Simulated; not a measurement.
## BaBrF: input, output and frames of a trajectory

Theory: DFT PBE, scalar-relativistic, plane waves, PAW. Cutoff 420 eV, shifted (0.5, 0.5, 0.5 steps) 2×2×2 k-points, Fermi–Dirac smearing of 0.1 eV. The mesh is coarse. No spin polarisation.

18 atoms, starting at 1.04 times the perfect crystal's volume (space group P4/nmm, the cell as given, not relaxed at this level); Langevin thermostat at 1200 K (friction 0.05 fs⁻¹), fixed cell; 23 steps of 4 fs. The run is short and not equilibrated. The time step is on the long side.

Self-consistency was reached.

Command:
```bash
dft run input.yaml --threads 4 --pin off --max-ram 5120MiB --backend cpu --events-out ev --progress --plain --runs-dir out
```

Input:
```yaml
crystal:
  lattice:
    - [-4.5673225924, 4.5673225924, 0.0]
    - [0.0, 0.0, -7.5389191238]
    - [-4.5673225924, -9.1346451848, 0.0]
  atoms:
    - { symbol: Ba, position: [0.0, 0.8089, 0.5] }
    - { symbol: Ba, position: [0.3333333333, 0.8089, 0.1666666667] }
    - { symbol: Ba, position: [0.6666666667, 0.8089, 0.8333333333] }
    - { symbol: Ba, position: [0.5, 0.1911, 0.5] }
    - { symbol: Ba, position: [0.8333333333, 0.1911, 0.1666666667] }
    - { symbol: Ba, position: [0.1666666667, 0.1911, 0.8333333333] }
    - { symbol: Br, position: [0.0, 0.3503, 0.5] }
    - { symbol: Br, position: [0.3333333333, 0.3503, 0.1666666667] }
    - { symbol: Br, position: [0.6666666667, 0.3503, 0.8333333333] }
    - { symbol: Br, position: [0.5, 0.6497, 0.5] }
    - { symbol: Br, position: [0.8333333333, 0.6497, 0.1666666667] }
    - { symbol: Br, position: [0.1666666667, 0.6497, 0.8333333333] }
    - { symbol: F, position: [0.3333333333, 0.0, 0.6666666667] }
    - { symbol: F, position: [0.6666666667, 0.0, 0.3333333333] }
    - { symbol: F, position: [0.0, 0.0, 0.0] }
    - { symbol: F, position: [0.1666666667, 0.0, 0.3333333333] }
    - { symbol: F, position: [0.5, 0.0, 0.0] }
    - { symbol: F, position: [0.8333333333, 0.0, 0.6666666667] }
basis:
  ecutwfc: 420
kpoints:
  mp_grid: { grid: [2, 2, 2], shift: [0.5, 0.5, 0.5] }
hamiltonian:
  xc: pbe
scf:
  occupations: { method: fermi_dirac, width: 0.1034 }
  lower_state_search: "off"
  convergence: { dr2_threshold: 1.0e-07 }
output:
  forces: true
  stress: true
md:
  timestep: 4.0
  n_steps: 23
  ensemble: nvt_langevin
  temperature: 1200.0
  initial_velocities: maxwell_boltzmann
  seed: 55074
  friction: 0.05
```

Output (its end):
```
...
SCF converged after 8 iterations
Free energy (F): -57283.953130 eV
Harris-Foulkes:  -57283.953130 eV  (|F-HF|=8.48e-9)
Internal energy: -57283.953130 eV  (E = F + TS)
E sigma→0 (E₀):  -57283.953130 eV
Fermi energy:    7.219050 eV
--- Per-component energies (eV) ---
  E_band       = -534.253388
  E_kinetic    = 3063.325403
  E_local      = -7902.526483  (includes V_loc(G=0)·N_el)
  E_nonlocal   = 1203.727755
  E_hartree    = 2922.996877
  E_xc         = -3087.372556
  E_vxc        = -2065.368339  (∫ρ·V_xc dr)
  E_paw        = -46036.751512  (= ΣΔE_a)
  E_vpaw       = -679.414773  (= ΣTr[D̂ρ^β])
  E_aug_tail   = 0.012348  (compensation charges beyond the density's cutoff)
  E_ewald      = -7447.364961
  E_smearing   = -0.000000  (= −TS)
  E_closure    = 0.000000  (closes the sum)
  Σ components = -57283.953130   (vs F -57283.953130, Δ=0.00e0)
--- Forces (eV/Å), atoms counted from 1 ---
  atom   1  Ba    -0.05293061     0.54043907    -0.98055073
  atom   2  Ba     0.14963750    -0.20848234    -0.21037784
  atom   3  Ba    -2.18361702     0.00234180     1.02954395
  atom   4  Ba    -0.37058517     0.09814420    -0.29445040
  atom   5  Ba    -0.33370124    -0.25105108     0.17416676
  atom   6  Ba    -0.20876127     0.34893953    -0.10500125
  atom   7  Br    -0.05739162     0.45620939     0.03992699
  atom   8  Br     0.62712840    -0.05726579    -0.29555957
  atom   9  Br     0.27437536    -0.44909204    -0.35882178
  atom  10  Br     0.17112381    -0.11521501     0.59891068
  atom  11  Br     0.33152227    -0.07857124     0.18514564
  atom  12  Br    -0.47897954    -1.15894925     0.45084008
  atom  13  F      1.65323120    -0.13645307    -1.58205191
  atom  14  F      0.21120620     0.58642195     0.23853389
  atom  15  F     -0.86382587     0.86023877    -0.21722419
  atom  16  F      0.84410555     0.54322040    -0.05799992
  atom  17  F      0.00114235    -0.62409416     0.21507424
  atom  18  F      0.28632588    -0.35675425     1.16990585
  max |Σ_I F_I| component: 2.69e-5 eV/Å
--- Stress (GPa, compression-positive) ---
        2.198663       0.169361      -0.864523
        0.169361       1.592663      -0.462112
       -0.864523      -0.462112       1.664114
  P = ⅓ Tr σ = 1.8185 GPa (18.185 kbar)
--- MD trajectory: 23 steps, t = 0.0 → 92.0 fs ---
  final state: T = 1187.4 K   F+E_penalty+E_count = -57283.95313015 eV   E_kin = 2.762785 eV
```

Frames along the run (Å, eV/Å; dE is the potential energy from the first frame):

```xyz
18
Lattice="-4.567 4.567 0.000 0.000 0.000 -7.539 -4.567 -9.135 0.000" Properties=species:S:1:pos:R:3:forces:R:3 pbc="T T T" time_fs=0.00 dE_eV=0.0000 T_K=1133
Ba   -2.284   -4.567   -6.098    0.000    0.000   -0.048
Ba   -2.284    0.000   -6.098    0.000    0.000   -0.048
Ba   -6.851   -4.567   -6.098    0.000    0.000   -0.048
Ba   -4.567   -2.284   -1.441    0.000    0.000    0.048
Ba   -4.567    2.284   -1.441    0.000    0.000    0.048
Ba   -4.567   -6.851   -1.441    0.000    0.000    0.048
Br   -2.284   -4.567   -2.641    0.000    0.000   -0.023
Br   -2.284    0.000   -2.641    0.000    0.000   -0.023
Br   -6.851   -4.567   -2.641    0.000    0.000   -0.023
Br   -4.567   -2.284   -4.898    0.000    0.000    0.023
Br   -4.567    2.284   -4.898    0.000    0.000    0.023
Br   -4.567   -6.851   -4.898    0.000    0.000    0.023
F    -4.567   -4.567    0.000    0.000    0.000    0.000
F    -4.567    0.000    0.000    0.000    0.000    0.000
F     0.000    0.000    0.000    0.000    0.000    0.000
F    -2.284   -2.284    0.000    0.000    0.000    0.000
F    -2.284    2.284    0.000    0.000    0.000    0.000
F    -6.851   -2.284    0.000    0.000    0.000    0.000
18
Lattice="-4.567 4.567 0.000 0.000 0.000 -7.539 -4.567 -9.135 0.000" Properties=species:S:1:pos:R:3:forces:R:3 pbc="T T T" time_fs=8.00 dE_eV=0.1130 T_K=1250
Ba   -2.264   -4.560   -6.076   -0.068    0.024   -0.152
Ba   -2.315    0.021   -6.072    0.166   -0.136   -0.154
Ba   -6.820   -4.556   -6.103   -0.266   -0.123   -0.116
Ba   -4.575   -2.273   -1.469    0.116   -0.047    0.049
Ba   -4.575    2.229   -1.465    0.014    0.245    0.170
Ba   -4.524   -6.840   -1.421   -0.299   -0.206   -0.026
Br   -2.297   -4.567   -2.627    0.016    0.036   -0.110
Br   -2.283    0.013   -2.652   -0.012   -0.081   -0.043
Br   -6.850   -4.600   -2.659    0.001    0.030   -0.017
Br   -4.537   -2.276   -4.921   -0.143   -0.038    0.099
Br   -4.542    2.303   -4.928   -0.091   -0.031    0.073
Br   -4.608   -6.860   -4.894    0.175    0.046   -0.042
F    -4.656   -4.593    0.010    0.251    0.034   -0.012
F    -4.549   -0.003   -0.006   -0.170    0.000    0.006
F    -0.059   -0.018   -0.034    0.209   -0.002    0.060
F    -2.378   -2.313    0.045    0.183   -0.047   -0.106
F    -2.307    2.182   -0.010    0.032    0.305   -0.020
F    -6.804   -2.260   -0.111   -0.114   -0.008    0.339
18
Lattice="-4.567 4.567 0.000 0.000 0.000 -7.539 -4.567 -9.135 0.000" Properties=species:S:1:pos:R:3:forces:R:3 pbc="T T T" time_fs=16.00 dE_eV=0.3470 T_K=1069
Ba   -2.244   -4.558   -6.057   -0.064    0.026   -0.151
Ba   -2.355    0.040   -6.076    0.416   -0.281   -0.133
Ba   -6.780   -4.554   -6.127   -0.701   -0.210    0.104
Ba   -4.588   -2.265   -1.494    0.291   -0.114    0.035
Ba   -4.561    2.172   -1.494   -0.076    0.481    0.204
Ba   -4.489   -6.838   -1.407   -0.562   -0.412   -0.100
Br   -2.304   -4.591   -2.630    0.000    0.076   -0.142
Br   -2.286    0.022   -2.675   -0.003   -0.173   -0.012
Br   -6.884   -4.618   -2.674    0.089    0.055   -0.005
Br   -4.490   -2.262   -4.948   -0.274   -0.115    0.171
Br   -4.528    2.310   -4.952   -0.154   -0.061    0.132
Br   -4.607   -6.897   -4.880    0.203    0.151   -0.125
F    -4.758   -4.618    0.003    0.636    0.057   -0.161
F    -4.550   -0.012   -0.012   -0.242   -0.093   -0.026
F    -0.107   -0.049   -0.009    0.329    0.076   -0.049
F    -2.384   -2.387    0.069    0.105    0.028   -0.236
F    -2.361    2.112   -0.049    0.182    0.484   -0.006
F    -6.777   -2.258   -0.164   -0.173    0.021    0.500
18
Lattice="-4.567 4.567 0.000 0.000 0.000 -7.539 -4.567 -9.135 0.000" Properties=species:S:1:pos:R:3:forces:R:3 pbc="T T T" time_fs=24.00 dE_eV=0.6494 T_K=1103
Ba   -2.227   -4.554   -6.033   -0.053    0.088   -0.254
Ba   -2.396    0.070   -6.109    0.685   -0.593    0.171
Ba   -6.745   -4.549   -6.139   -1.010   -0.208    0.310
Ba   -4.615   -2.253   -1.519    0.515   -0.189   -0.019
Ba   -4.548    2.153   -1.517   -0.227    0.502    0.248
Ba   -4.474   -6.856   -1.410   -0.712   -0.438   -0.132
Br   -2.335   -4.598   -2.654    0.059    0.110   -0.116
Br   -2.305    0.024   -2.673    0.045   -0.226   -0.102
Br   -6.911   -4.610   -2.696    0.130    0.005    0.037
Br   -4.454   -2.262   -4.987   -0.391   -0.162    0.253
Br   -4.526    2.328   -4.964   -0.168   -0.098    0.142
Br   -4.586   -6.912   -4.869    0.175    0.217   -0.190
F    -4.803   -4.617   -0.002    0.856   -0.014   -0.331
F    -4.513   -0.073   -0.010   -0.509    0.068   -0.140
F    -0.148   -0.071    0.044    0.515    0.104   -0.232
F    -2.382   -2.410    0.049    0.114   -0.065   -0.245
F    -2.362    2.011   -0.104    0.190    0.872   -0.082
F    -6.776   -2.259   -0.225   -0.215    0.027    0.683
18
Lattice="-4.567 4.567 0.000 0.000 0.000 -7.539 -4.567 -9.135 0.000" Properties=species:S:1:pos:R:3:forces:R:3 pbc="T T T" time_fs=32.00 dE_eV=0.9670 T_K=925
Ba   -2.231   -4.540   -6.012   -0.011    0.080   -0.361
Ba   -2.407    0.103   -6.132    0.713   -0.872    0.510
Ba   -6.702   -4.549   -6.142   -1.290   -0.146    0.498
Ba   -4.627   -2.238   -1.535    0.629   -0.286   -0.134
Ba   -4.550    2.162   -1.514   -0.249    0.448    0.308
Ba   -4.479   -6.847   -1.417   -0.709   -0.434   -0.173
Br   -2.355   -4.600   -2.681    0.138    0.202   -0.073
Br   -2.334    0.024   -2.672    0.090   -0.190   -0.134
Br   -6.917   -4.582   -2.723    0.098   -0.125    0.093
Br   -4.437   -2.276   -5.041   -0.454   -0.134    0.380
Br   -4.555    2.353   -4.993   -0.109   -0.152    0.188
Br   -4.528   -6.904   -4.870    0.099    0.245   -0.193
F    -4.818   -4.588    0.006    1.071   -0.087   -0.542
F    -4.503   -0.167    0.010   -0.617    0.447   -0.241
F    -0.179   -0.051    0.125    0.710    0.017   -0.494
F    -2.388   -2.389    0.022    0.233   -0.185   -0.251
F    -2.272    1.977   -0.110   -0.095    1.169   -0.287
F    -6.787   -2.249   -0.317   -0.248    0.003    0.905
18
Lattice="-4.567 4.567 0.000 0.000 0.000 -7.539 -4.567 -9.135 0.000" Properties=species:S:1:pos:R:3:forces:R:3 pbc="T T T" time_fs=40.00 dE_eV=1.0447 T_K=1238
Ba   -2.243   -4.534   -5.990   -0.007   -0.009   -0.422
Ba   -2.410    0.118   -6.143    0.722   -0.678    0.479
Ba   -6.663   -4.562   -6.158   -1.400   -0.044    0.565
Ba   -4.615   -2.240   -1.526    0.442   -0.327   -0.150
Ba   -4.549    2.187   -1.496   -0.243    0.401    0.279
Ba   -4.482   -6.842   -1.412   -0.612   -0.418   -0.327
Br   -2.367   -4.599   -2.718    0.245    0.254    0.061
Br   -2.346   -0.002   -2.655    0.059   -0.083   -0.106
Br   -6.934   -4.538   -2.726    0.095   -0.244    0.053
Br   -4.433   -2.264   -5.084   -0.462   -0.188    0.499
Br   -4.603    2.387   -5.011    0.019   -0.198    0.193
Br   -4.490   -6.852   -4.886    0.009    0.148   -0.119
F    -4.801   -4.632   -0.019    1.115    0.114   -0.537
F    -4.534   -0.223    0.079   -0.510    0.669   -0.415
F    -0.177    0.022    0.159    0.693   -0.171   -0.561
F    -2.393   -2.388    0.004    0.324   -0.143   -0.271
F    -2.177    2.055   -0.105   -0.474    0.915   -0.147
F    -6.813   -2.256   -0.340   -0.013    0.002    0.926
18
Lattice="-4.567 4.567 0.000 0.000 0.000 -7.539 -4.567 -9.135 0.000" Properties=species:S:1:pos:R:3:forces:R:3 pbc="T T T" time_fs=52.00 dE_eV=1.2621 T_K=1487
Ba   -2.225   -4.555   -5.956   -0.187   -0.101   -0.551
Ba   -2.395    0.125   -6.156    0.776   -0.383    0.188
Ba   -6.643   -4.557   -6.171   -0.965    0.195    0.247
Ba   -4.541   -2.247   -1.514   -0.165   -0.641   -0.207
Ba   -4.542    2.230   -1.477   -0.300    0.355    0.180
Ba   -4.509   -6.866   -1.415    0.291    0.010   -0.691
Br   -2.368   -4.617   -2.709    0.383    0.344    0.065
Br   -2.397   -0.025   -2.628    0.173    0.069   -0.123
Br   -7.002   -4.484   -2.689    0.171   -0.443   -0.158
Br   -4.430   -2.230   -5.140   -0.349   -0.327    0.776
Br   -4.624    2.373   -5.020    0.123   -0.090    0.081
Br   -4.455   -6.711   -4.917   -0.158   -0.244    0.014
F    -4.705   -4.636   -0.009    0.770    0.212   -0.368
F    -4.541   -0.342    0.134   -0.214    1.148   -0.442
F    -0.128    0.046    0.082    0.351   -0.434   -0.259
F    -2.429   -2.482   -0.025    0.694    0.163   -0.196
F    -1.969    2.228   -0.136   -1.514    0.191    0.555
F    -6.815   -2.285   -0.345    0.118   -0.024    0.888
18
Lattice="-4.567 4.567 0.000 0.000 0.000 -7.539 -4.567 -9.135 0.000" Properties=species:S:1:pos:R:3:forces:R:3 pbc="T T T" time_fs=60.00 dE_eV=1.5703 T_K=1110
Ba   -2.215   -4.583   -5.950   -0.161    0.031   -0.663
Ba   -2.388    0.125   -6.164    0.746   -0.342    0.193
Ba   -6.638   -4.538   -6.186   -0.673    0.255    0.089
Ba   -4.493   -2.249   -1.527   -0.458   -0.704   -0.243
Ba   -4.533    2.271   -1.464   -0.350    0.216    0.114
Ba   -4.510   -6.871   -1.434    0.571    0.248   -0.864
Br   -2.322   -4.651   -2.709    0.367    0.485    0.018
Br   -2.417   -0.016   -2.628    0.262    0.135   -0.121
Br   -7.031   -4.460   -2.666    0.252   -0.544   -0.247
Br   -4.429   -2.215   -5.164   -0.314   -0.402    0.899
Br   -4.647    2.362   -5.010    0.203   -0.012    0.021
Br   -4.414   -6.604   -4.939   -0.344   -0.570    0.144
F    -4.614   -4.628    0.031    0.383    0.188   -0.367
F    -4.512   -0.359    0.142   -0.155    1.238   -0.486
F    -0.091    0.024    0.053    0.230   -0.435   -0.155
F    -2.493   -2.548   -0.034    1.013    0.348   -0.146
F    -1.896    2.275   -0.136   -1.850    0.066    0.796
F    -6.828   -2.215   -0.402    0.279   -0.199    1.017
18
Lattice="-4.567 4.567 0.000 0.000 0.000 -7.539 -4.567 -9.135 0.000" Properties=species:S:1:pos:R:3:forces:R:3 pbc="T T T" time_fs=68.00 dE_eV=1.7437 T_K=859
Ba   -2.213   -4.605   -5.936    0.018    0.257   -0.846
Ba   -2.370    0.110   -6.188    0.652   -0.321    0.212
Ba   -6.620   -4.525   -6.213   -0.713    0.261    0.146
Ba   -4.461   -2.272   -1.527   -0.739   -0.604   -0.480
Ba   -4.532    2.285   -1.469   -0.377    0.074    0.086
Ba   -4.523   -6.873   -1.470    0.650    0.345   -0.689
Br   -2.271   -4.655   -2.698    0.266    0.512   -0.102
Br   -2.431    0.002   -2.619    0.371    0.169   -0.155
Br   -7.016   -4.445   -2.629    0.267   -0.584   -0.317
Br   -4.431   -2.209   -5.163   -0.251   -0.348    0.852
Br   -4.690    2.346   -4.991    0.291    0.012    0.006
Br   -4.377   -6.549   -4.970   -0.505   -0.823    0.294
F    -4.562   -4.580    0.082    0.258    0.013   -0.533
F    -4.462   -0.356    0.095   -0.199    1.275   -0.307
F    -0.015   -0.063    0.058    0.050   -0.155   -0.182
F    -2.541   -2.569   -0.090    1.391    0.355    0.183
F    -1.886    2.318   -0.114   -1.617   -0.078    0.725
F    -6.830   -2.121   -0.455    0.188   -0.361    1.106
18
Lattice="-4.567 4.567 0.000 0.000 0.000 -7.539 -4.567 -9.135 0.000" Properties=species:S:1:pos:R:3:forces:R:3 pbc="T T T" time_fs=76.00 dE_eV=1.8693 T_K=1174
Ba   -2.215   -4.613   -5.931    0.128    0.342   -0.929
Ba   -2.359    0.093   -6.195    0.470   -0.262    0.086
Ba   -6.608   -4.538   -6.219   -0.922    0.289    0.270
Ba   -4.450   -2.316   -1.519   -1.123   -0.370   -0.761
Ba   -4.520    2.284   -1.478   -0.345   -0.084    0.067
Ba   -4.523   -6.887   -1.507    0.363    0.361   -0.492
Br   -2.227   -4.668   -2.698    0.136    0.506   -0.208
Br   -2.452    0.000   -2.608    0.498    0.167   -0.196
Br   -6.983   -4.455   -2.625    0.229   -0.547   -0.375
Br   -4.424   -2.202   -5.147   -0.226   -0.230    0.683
Br   -4.737    2.345   -4.983    0.342   -0.029    0.046
Br   -4.375   -6.528   -5.007   -0.546   -0.999    0.403
F    -4.570   -4.552    0.111    0.363   -0.087   -0.684
F    -4.467   -0.293    0.007   -0.076    1.116   -0.008
F     0.092   -0.183    0.090   -0.237    0.178   -0.241
F    -2.601   -2.605   -0.133    1.784    0.374    0.566
F    -1.942    2.362   -0.126   -1.152   -0.316    0.546
F    -6.879   -2.090   -0.505    0.314   -0.408    1.226
18
Lattice="-4.567 4.567 0.000 0.000 0.000 -7.539 -4.567 -9.135 0.000" Properties=species:S:1:pos:R:3:forces:R:3 pbc="T T T" time_fs=84.00 dE_eV=1.9783 T_K=1231
Ba   -2.194   -4.636   -5.931    0.116    0.507   -0.967
Ba   -2.353    0.091   -6.187    0.310   -0.244   -0.036
Ba   -6.597   -4.520   -6.231   -1.594    0.176    0.692
Ba   -4.452   -2.370   -1.511   -0.952   -0.075   -0.621
Ba   -4.521    2.274   -1.493   -0.315   -0.165    0.110
Ba   -4.521   -6.887   -1.554   -0.091    0.341   -0.262
Br   -2.210   -4.694   -2.737    0.018    0.486   -0.092
Br   -2.483    0.010   -2.591    0.598    0.073   -0.230
Br   -6.978   -4.450   -2.652    0.236   -0.521   -0.376
Br   -4.462   -2.200   -5.130   -0.040   -0.161    0.575
Br   -4.764    2.354   -4.969    0.314   -0.112    0.147
Br   -4.394   -6.514   -5.044   -0.530   -1.105    0.450
F    -4.644   -4.523    0.141    1.064   -0.122   -1.152
F    -4.502   -0.235   -0.049    0.066    0.819    0.135
F     0.214   -0.329    0.130   -0.576    0.545   -0.331
F    -2.580   -2.631   -0.109    1.496    0.412    0.423
F    -2.038    2.374   -0.126   -0.515   -0.505    0.270
F    -6.915   -2.100   -0.541    0.394   -0.350    1.264
18
Lattice="-4.567 4.567 0.000 0.000 0.000 -7.539 -4.567 -9.135 0.000" Properties=species:S:1:pos:R:3:forces:R:3 pbc="T T T" time_fs=92.00 dE_eV=2.1206 T_K=1187
Ba   -2.156   -4.641   -5.930   -0.053    0.540   -0.981
Ba   -2.342    0.080   -6.157    0.150   -0.208   -0.210
Ba   -6.599   -4.487   -6.242   -2.184    0.002    1.030
Ba   -4.488   -2.403   -1.492   -0.371    0.098   -0.294
Ba   -4.526    2.259   -1.531   -0.334   -0.251    0.174
Ba   -4.535   -6.899   -1.587   -0.209    0.349   -0.105
Br   -2.228   -4.713   -2.766   -0.057    0.456    0.040
Br   -2.492    0.009   -2.570    0.627   -0.057   -0.296
Br   -6.985   -4.449   -2.690    0.274   -0.449   -0.359
Br   -4.514   -2.203   -5.144    0.171   -0.115    0.599
Br   -4.776    2.343   -4.950    0.332   -0.079    0.185
Br   -4.424   -6.499   -5.081   -0.479   -1.159    0.451
F    -4.698   -4.501    0.162    1.653   -0.136   -1.582
F    -4.539   -0.196   -0.092    0.211    0.586    0.239
F     0.323   -0.443    0.096   -0.864    0.860   -0.217
F    -2.503   -2.649   -0.029    0.844    0.543   -0.058
F    -2.139    2.364   -0.157    0.001   -0.624    0.215
F    -6.925   -2.102   -0.538    0.286   -0.357    1.170
```

Wall times with 18 atoms in the input: PBE single point, 6.2 s; PBE dynamics run, 2.6 min. They ran on 4 threads (processor not recorded). Each time covers all that its run computed. The program was a development build.
